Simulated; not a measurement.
## CrPdO$_{2}$: computed properties

All numbers below come from an electronic-structure code, DFT PBE, scalar-relativistic, plane waves, PAW.

Cutoff 420 eV; k points 18×18×18 on the computed 4-atom cell (Γ-centred); Gaussian smearing, width 0.10 eV; collinear spin from starting moments 2.56 0 0 0 μB.

The structure is relaxed at this level of theory with its symmetry kept. Whether it is the stable form of this composition wasn't checked.

```
Cr Pd O
1.0
     1.48529    0.85753    6.03887
    -1.48529    0.85753    6.03887
     0.00000   -1.71507    6.03887
Cr Pd O
1 1 2
Direct
  0.50000 0.50000 0.50000
  0.00000 0.00000 0.00000
  0.88806 0.88806 0.88806
  0.11194 0.11194 0.11194
```

(1) Formation energy from the elements' standard states (uncorrected)?

(2) Density of states at the Fermi level?

(3) Löwdin character within 0.5 eV of the Fermi level?

(4) Bader charges (e)?

(5) Total moment?

(6) Site moments (μB; atoms counted from 1 over the whole cell)?

The cell holds one magnetic atom, so it can only be ferromagnetic; an antiferromagnetic order may lie lower.

Only this magnetic start was tried.

## Answers

(1) -1.350 eV/atom.

(2) 0.71 states/eV per cell.

(3) Cr 3d 43 %, Pd 4d 31 %, O 2p 18 %, unprojected 6 %.

(4) Cr (1 in the cell) 1.76, Pd (1 in the cell) 0.41, O (2 in the cell) -1.09.

(5) 2.90 μB per cell.

(6) Cr (atom 1) 2.33.

Cost: 1 run of about 6 core-minutes, on AMD EPYC 7R43 (Zen 3) (shared hosts).